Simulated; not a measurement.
Crystal: KNi2S2.

```
Ni K S
1.0
    -1.89550    1.89550    6.41450
     1.89550   -1.89550    6.41450
     1.89550    1.89550   -6.41450
Ni K S
2 1 2
Cartesian
  1.8955 0.0000 3.2073
  0.0000 1.8955 3.2073
  0.0000 0.0000 0.0000
  0.0000 0.0000 8.2106
  0.0000 0.0000 4.6184
```

Base run:

* Program: an electronic-structure code
* Functional: PBEsol
* Potentials or basis: built-in PAW
* Cutoff: 420 eV (not typed: the program's choice for these potentials)
* k mesh: 8 × 8 × 8
* Occupations: fermi-dirac, width 0.05 eV
* Spin: collinear spin, ferromagnetic start
* Starting moments: [1.0, 1.0, 0.0, 0.0, 0.0] μB
* Fixed moment: 2 μB

Its results: pressure -7.8 GPa; site moments Ni +0.80; K +0.01; S +0.14 μB; largest force 1.661 eV/Å.

**Question.** The run is repeated on the same cell with these changes: fixed moment from 2 μB to 1 μB; moments at the start from [1.0, 1.0, 0.0, 0.0, 0.0] to [0.5, 0.5, 0.0, 0.0, 0.0]. What comes out?

**Answer.** Pressure -8.5 GPa; site moments Ni +0.42; K +0.01; S +0.06 μB; largest force 1.901 eV/Å.

Caveats: the total moment is fixed, so each spin has its own Fermi level; the PAW data sets come from PBE, with cores solved anew for the run's functional, which leaves a small shift of forces and pressure; forces of over 1 eV/Å show positions far from the minimum, so gaps and moduli don't describe the material at rest; the thresholds are loose for stress.

Time and hardware: of two timed runs behind this (PBEsol single point; inputs of 5 atoms), the shorter needed 23 s of wall time and the longer 27 s, on one thread of Intel Xeon at 2.3 GHz. Launch command: `dft run input.yaml --threads 1 --pin off --max-ram 3584MiB --backend cpu --events-out ev --progress --plain --runs-dir out`. The hosts were shared, so the times are rough. The program was a development build.
